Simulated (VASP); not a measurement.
# MgTe (P6_3/mmc) in VASP: a series of runs

The runs below take MgTe through single point, with LDA, PBEsol.

Program: VASP 6.6.1. These are calculated values, not measurements. Logs are shortened: lines on timing, memory, paths and dates and some standing lists are left out, and cuts for length are marked.

## Step 1: The crystal as given

Symmetry: P6_3/mmc, No. 194, hexagonal system. Conventional cell: a = 4.214 Å, b = 4.214 Å, c = 6.862 Å, α = 90.00°, β = 90.00°, γ = 120.00°. Around Mg (site symmetry -3m) lie 6 Te at 2.98 Å. Around Te (site symmetry -6m2) lie 6 Mg at 2.98 Å.

The cell comes from a database or a generator and needn't be the stable form of this composition.

## Step 2: Single point, LDA

Contents of INCAR:

```
PREC = Accurate
ENCUT = 520
EDIFF = 1E-7
ISMEAR = 0
SIGMA = 0.01
LREAL = False
LASPH = True
NELM = 100
ALGO = Fast
ISIF = 2
LWAVE = False
LCHARG = False
NBANDS = 16
```

Contents of KPOINTS:

```
regular mesh
0
Gamma
  4 4 3
```

Contents of POSCAR:

```
MgTe
1.0
    4.2142942200      0.0000000000      0.0000000000
   -2.1071471100      3.6496858500      0.0000000000
    0.0000000000      0.0000000000      6.8621117800
Mg Te
2 2
Direct
    0.0000000000      0.0000000000      0.5000000000
    0.0000000000      0.0000000000      0.0000000000
    0.3333333300      0.6666666694      0.2500000007
    0.6666666700      0.3333333306      0.7500000007
```

Potentials or basis: VASP PAW LDA potentials, release 64 (Mg, Te).

Command:

```console
$ cat potpaw_LDA.64/Mg/POTCAR potpaw_LDA.64/Te/POTCAR > POTCAR
$ mpirun -np 1 vasp_std > vasp.out
```

OUTCAR:

```text
PREC = Accurate
   ENCUT = 520
   EDIFF = 1E-7
   ISMEAR = 0
   LREAL = False
   LASPH = True
   NELM = 100
   ISIF = 2

 ion  position               nearest neighbor table
   1  0.000  0.000  0.500-   3 2.98   4 2.98   3 2.98   3 2.98   4 2.98   4 2.98   2 3.43   2 3.43

   2  0.000  0.000  0.000-   4 2.98   3 2.98   4 2.98   4 2.98   3 2.98   3 2.98   1 3.43   1 3.43

   3  0.333  0.667  0.250-   1 2.98   2 2.98   1 2.98   1 2.98   2 2.98   2 2.98
   4  0.667  0.333  0.750-   2 2.98   1 2.98   2 2.98   2 2.98   1 2.98   1 2.98

  LATTYP: Found a hexagonal cell.
 ALAT       =     4.2142942200
 C/A-ratio  =     1.6282944241

  Lattice vectors:

 A1 = (   4.2142942200,   0.0000000000,   0.0000000000)
 A2 = (  -2.1071471100,   3.6496858500,   0.0000000000)
 A3 = (   0.0000000000,   0.0000000000,   6.8621117800)

Analysis of symmetry for initial positions (statically):
=====================================================================
 Subroutine PRICEL returns:
 Original cell was already a primitive cell.

 Routine SETGRP: Setting up the symmetry group for a
 hexagonal supercell.

 Subroutine GETGRP returns: Found 24 space group operations
 (whereof 12 operations were pure point group operations)
 out of a pool of 24 trial point group operations.

The static configuration has the point symmetry D_3d.
 The point group associated with its full space group is D_6h.

Analysis of symmetry for dynamics (positions and initial velocities):
=====================================================================
 Subroutine PRICEL returns:
 Original cell was already a primitive cell.

 Routine SETGRP: Setting up the symmetry group for a
 hexagonal supercell.

 Subroutine GETGRP returns: Found 24 space group operations
 (whereof 12 operations were pure point group operations)
 out of a pool of 24 trial point group operations.

The dynamic configuration has the point symmetry D_3d.
 The point group associated with its full space group is D_6h.

 Subroutine INISYM returns: Found 24 space group operations
 (whereof 12 operations are pure point group operations),
 and found     1 'primitive' translations

----------------------------------------------------------------------------------------

                                     Primitive cell

  volume of cell :     105.5451

  direct lattice vectors                    reciprocal lattice vectors
     4.214294220  0.000000000  0.000000000     0.237287657  0.136998093  0.000000000
    -2.107147110  3.649685850  0.000000000     0.000000000  0.273996185  0.000000000
     0.000000000  0.000000000  6.862111780     0.000000000  0.000000000  0.145727734

  length of vectors
     4.214294220  4.214294217  6.862111780     0.273996185  0.273996185  0.145727734

  position of ions in fractional coordinates (direct lattice)
     0.000000000  0.000000000  0.500000000
     0.000000000  0.000000000  0.000000000
     0.333333330  0.666666669  0.250000001
     0.666666670  0.333333331  0.750000001

  ion indices of the primitive-cell ions
   primitive index   ion index
                 1           1
                 2           2
                 3           3
                 4           4

----------------------------------------------------------------------------------------

 KPOINTS: regular mesh

Automatic generation of k-mesh.
 Grid dimensions read from file:
 generate k-points for:    4    4    3

 Generating k-lattice:

  Cartesian coordinates                     Fractional coordinates (reciprocal lattice)
     0.059321914  0.034249523  0.000000000     0.250000000 -0.000000000  0.000000000
     0.000000000  0.068499046  0.000000000     0.000000000  0.250000000  0.000000000
     0.000000000  0.000000000  0.048575911     0.000000000  0.000000000  0.333333333

  Length of vectors
     0.068499046  0.068499046  0.048575911

  Shift w.r.t. Gamma in fractional coordinates (k-lattice)
     0.000000000  0.000000000  0.000000000

 Subroutine IBZKPT returns following result:
 ===========================================

 Found      8 irreducible k-points:

 Following reciprocal coordinates:
            Coordinates               Weight
  0.000000  0.000000  0.000000      1.000000
  0.250000 -0.000000  0.000000      6.000000
  0.500000 -0.000000  0.000000      3.000000
  0.250000  0.250000  0.000000      6.000000
  0.000000  0.000000  0.333333      2.000000
  0.250000 -0.000000  0.333333     12.000000
  0.500000 -0.000000  0.333333      6.000000
  0.250000  0.250000  0.333333     12.000000
   k-points           NKPTS =      8   k-points in BZ     NKDIM =      8   number of bands    NBANDS=     16
   number of dos      NEDOS =    301   number of ions     NIONS =      4
   total plane-waves  NPLWV =  55296
   dimension x,y,z NGX =    32 NGY =   32 NGZ =   54
   dimension x,y,z NGXF=    64 NGYF=   64 NGZF=  108
   ions per type =               2   2
   NGX,Y,Z   is equivalent  to a cutoff of  12.62, 12.62, 13.08 a.u.
   NGXF,Y,Z  is equivalent  to a cutoff of  25.25, 25.25, 26.16 a.u.
 SYSTEM =  unknown system
   PREC   = accura    normal or accurate (medium, high low for compatibility)
   ISTART =      0    job   : 0-new  1-cont  2-samecut
   ICHARG =      2    charge: 1-file 2-atom 10-const
   ISPIN  =      1    spin polarized calculation?
   LNONCOLLINEAR =      F non collinear calculations
   LSORBIT =      F    spin-orbit coupling
   LASPH  =      T    aspherical Exc in radial PAW
   ENCUT  =  520.0 eV  38.22 Ry    6.18 a.u.   7.84  7.84 12.76*2*pi/ulx,y,z
   NELM   =    100;   NELMIN=  2; NELMDL= -5     # of ELM steps
   EDIFF  = 0.1E-06   stopping-criterion for ELM
   LREAL  =      F    real-space projection
   EDIFFG = 0.1E-05   stopping-criterion for IOM
   NSW    =      0    number of steps for IOM
   IBRION =     -1    ionic relax: 0-MD 1-quasi-New 2-CG
   NFREE  =      0    steps in history (QN), initial steepest desc. (CG)
   ISIF   =      2    stress and relaxation
   ISYM   =      2    0-nonsym 1-usesym 2-fastsym
   POTIM  = 0.5000    time-step for ionic-motion
   TEBEG  =    0.0;   TEEND  =   0.0 temperature during run
   PSTRESS=    0.0 pullay stress
   NELECT =      16.0000    total number of electrons
   NUPDOWN=      -1.0000    fix difference up-down
   EMIN   =  10.00;   EMAX   =-10.00  energy-range for DOS
   EFERMI =   0.00;   METHOD = LEGACY
   ISMEAR =     0;   SIGMA  =   0.01  broadening in eV -4-tet -1-fermi 0-gaus
   EFERMI_NEDOS =   21; number of points for ismear=-14 and -15
   IALGO  =     68    algorithm
   IMIX   =      4    mixing-type and parameters
     AMIX     =   0.40;   BMIX     =  1.00
     AMIX_MAG =   1.60;   BMIX_MAG =  1.00
  volume/ion in A,a.u.               =      26.39       178.06
  Fermi-wavevector in a.u.,A,eV,Ry     =   0.872909  1.649558 10.367224  0.761969
  Thomas-Fermi vector in A             =   1.992225
   LORBIT       =      0    0 simple, 1 ext, 2 COOP (PROOUT), +10 PAW based schemes
   GGA     = CA    functional components
   LHFCALC =     F    Hartree Fock is set to
   AEXX    =    0.0000 exact exchange contribution
   IVDW    =     0    specifies the selected vdW correction
   LEPSILON=     F    determine dielectric tensor
   LRPA    =     F    only Hartree local field effects (RPA)
 non-spin polarized calculation
 RMM-DIIS sequential band-by-band and
 Gauss-broadening in eV      SIGMA  =   0.01
  energy-cutoff  :      520.00
  volume of cell :      105.55
 maximum number of plane-waves:      2864
 NGX is ok and might be reduce to    32
   NGX = 15   NGY = 15   NGZ = 25

 number of electron      16.0000000 magnetization

 Free energy of the ion-electron system (eV)
  ---------------------------------------------------
  ext. energy  EPLUGINS =         0.00000000
  ---------------------------------------------------
  free energy    TOTEN  =       -14.56928032 eV

  energy without entropy =      -14.56928032  energy(sigma->0) =      -14.56928032

 E-fermi :   4.5137     XC(G=0):  -9.2697

 val. band max:        4.4244140634   @ k =   0.0000   0.0000   0.0000
 cond. band min:       5.7546105069   @ k =   0.2500   0.2500   0.0000
 fundamental gap:      1.3301964436
 Fermi energy:         4.5136804681

 k-point     1 :       0.0000    0.0000    0.0000
  band No.  band energies     occupation
      1      -7.0700      2.00000
      2      -5.9494      2.00000
      3      -0.4640      2.00000
      4       3.8574      2.00000
      5       3.8574      2.00000
      6       4.2738      2.00000
[... 8 lines left out ...]
     15      10.7793      0.00000
     16      10.8491      0.00000

 k-point     2 :       0.2500   -0.0000    0.0000
  band No.  band energies     occupation
      1      -6.6403      2.00000
      2      -5.7334      2.00000
      3       0.1701      2.00000
      4       1.3176      2.00000
      5       2.1818      2.00000
      6       3.0339      2.00000
[... 8 lines left out ...]
     15      10.7169      0.00000
     16      11.1386      0.00000

 k-point     3 :       0.5000   -0.0000    0.0000
  band No.  band energies     occupation
      1      -5.9542      2.00000
      2      -5.6374      2.00000
      3      -0.2200      2.00000
      4       0.8759      2.00000
      5       1.5331      2.00000
      6       2.4967      2.00000
[... 8 lines left out ...]
     15      11.9096      0.00000
     16      12.3864      0.00000

 k-point     4 :       0.2500    0.2500    0.0000
  band No.  band energies     occupation
      1      -6.0127      2.00000
      2      -5.5815      2.00000
      3       0.1018      2.00000
      4       1.1198      2.00000
      5       1.3181      2.00000
      6       2.1965      2.00000
[... 8 lines left out ...]
     15      11.3486      0.00000
     16      12.7629      0.00000

 k-point     5 :       0.0000    0.0000    0.3333
  band No.  band energies     occupation
      1      -6.8465      2.00000
      2      -6.3021      2.00000
      3       0.4495      2.00000
      4       2.5699      2.00000
      5       3.9676      2.00000
      6       3.9676      2.00000
[... 8 lines left out ...]
     15      10.2975      0.00000
     16      10.9541      0.00000

 k-point     6 :       0.2500   -0.0000    0.3333
  band No.  band energies     occupation
      1      -6.4495      2.00000
      2      -6.0034      2.00000
      3       0.6107      2.00000
      4       1.3637      2.00000
      5       2.1454      2.00000
      6       3.2588      2.00000
[... 8 lines left out ...]
     15      11.0725      0.00000
     16      11.3133      0.00000

 k-point     7 :       0.5000   -0.0000    0.3333
  band No.  band energies     occupation
      1      -5.8713      2.00000
      2      -5.7118      2.00000
      3      -0.2849      2.00000
      4       0.1660      2.00000
      5       2.3183      2.00000
      6       2.7969      2.00000
[... 8 lines left out ...]
     15      12.0707      0.00000
     16      12.8475      0.00000

 k-point     8 :       0.2500    0.2500    0.3333
  band No.  band energies     occupation
      1      -5.9074      2.00000
      2      -5.6914      2.00000
      3       0.2369      2.00000
      4       0.4722      2.00000
      5       1.6067      2.00000
      6       1.7923      2.00000
[... 8 lines left out ...]
     15      10.5673      0.00000
     16      11.6479      0.00000

------------------------ aborting loop because EDIFF is reached ----------------------------------------

  FORCE on cell =-STRESS in cart. coord.  units (eV):
  Direction    XX          YY          ZZ          XY          YZ          ZX
  --------------------------------------------------------------------------------------
  -------------------------------------------------------------------------------------
  Total       -1.5011195     -1.5011195     -1.9409486      0.0000000      0.0000000      0.0000000
  in kB      -22.7870304    -22.7870304    -29.4636460      0.0000000      0.0000000      0.0000000
  external PRESSURE =     -25.0125689 kB  Pullay stress =       0.0000000 kB

 VOLUME and BASIS-vectors are now :
 -----------------------------------------------------------------------------
  energy-cutoff  :      520.00
  volume of cell :      105.55
      direct lattice vectors                 reciprocal lattice vectors
     4.214294220  0.000000000  0.000000000     0.237287657  0.136998093  0.000000000
    -2.107147110  3.649685850  0.000000000     0.000000000  0.273996185  0.000000000
     0.000000000  0.000000000  6.862111780     0.000000000  0.000000000  0.145727734

 POSITION                                       TOTAL-FORCE (eV/Angst)
 -----------------------------------------------------------------------------------
      0.00000      0.00000      3.43106         0.000000      0.000000      0.000000
      0.00000      0.00000      0.00000         0.000000      0.000000      0.000000
     -0.00000      2.43312      1.71553         0.000000     -0.000000      0.000000
      2.10715      1.21656      5.14658        -0.000000      0.000000      0.000000
 -----------------------------------------------------------------------------------
    total drift:                               -0.000000      0.000000     -0.000003

  FREE ENERGIE OF THE ION-ELECTRON SYSTEM (eV)
  ---------------------------------------------------
  free  energy   TOTEN  =       -14.5692803235 eV

  energy  without entropy=      -14.5692803235  energy(sigma->0) =      -14.56928032
```

Run time: 9.5 s. Hardware: 1 thread of Intel Xeon 6975P-C (Granite Rapids), shared host; peak memory 0.18 GiB.

What came out:

```
Free energy            : -14.5693 eV
Pressure               : -2.5 GPa
Band gap on the k mesh : 1.33 eV, indirect (least direct gap 1.69 eV)
```

Caveat: the k mesh is coarse (spacing up to 0.43 Å⁻¹), so the values aren't converged; spin-orbit coupling is left out, which moves the levels of the heavy elements; an odd mesh through Γ misses points on the zone boundary, where band edges often lie.

## Step 3: Single point, PBEsol

Contents of INCAR:

```
SYSTEM = MgTe
ALGO = Fast
EDIFF = 1E-7
ENCUT = 520
GGA = PS
ISIF = 2
ISMEAR = 0
LASPH = .True.
LCHARG = .False.
LREAL = .False.
LWAVE = .False.
NBANDS = 16
NELM = 100
PREC = Accurate
SIGMA = 0.01
```

Contents of KPOINTS:

```
k-points
0
Gamma
  4 4 3
  0 0 0
```

POSCAR is that of step 2.

Potentials or basis: VASP PAW PBE potentials, release 64 (Mg, Te).

Command:

```console
$ cat potpaw_PBE.64/Mg/POTCAR potpaw_PBE.64/Te/POTCAR > POTCAR
$ mpirun -np 1 vasp_std > vasp.out
```

Run time: 13 s. Hardware: 1 thread of Intel Xeon 6975P-C (Granite Rapids), shared host; peak memory 0.21 GiB.

Results (log left out):

* Free energy: -13.7564 eV
* Pressure: -0.9 GPa
* Band gap on the k mesh: 1.41 eV, indirect (least direct gap 1.79 eV)

Stress tensor (GPa, compression positive):
```
-0.69  0.00  0.00
 0.00 -0.69  0.00
 0.00  0.00 -1.30
```

Levels at points of the mesh, in eV from the valence-band top:
```tsv
k point	band 5	band 6	band 7	band 8	band 9	band 10	band 11	band 12
(0.00, 0.00, 0.00)	-0.58	-0.15	-0.15	0.00	1.79	2.87	5.05	5.27
(0.50, 0.00, 0.00)	-2.92	-1.93	-1.89	-0.58	2.20	2.39	3.19	4.37
```

Caveat: the k mesh is coarse (spacing up to 0.43 Å⁻¹), so the values aren't converged; the PAW data sets were made with another functional, which shifts forces and pressure a little; spin-orbit coupling is left out, which moves the levels of the heavy elements; an odd mesh through Γ misses points on the zone boundary, where band edges often lie.
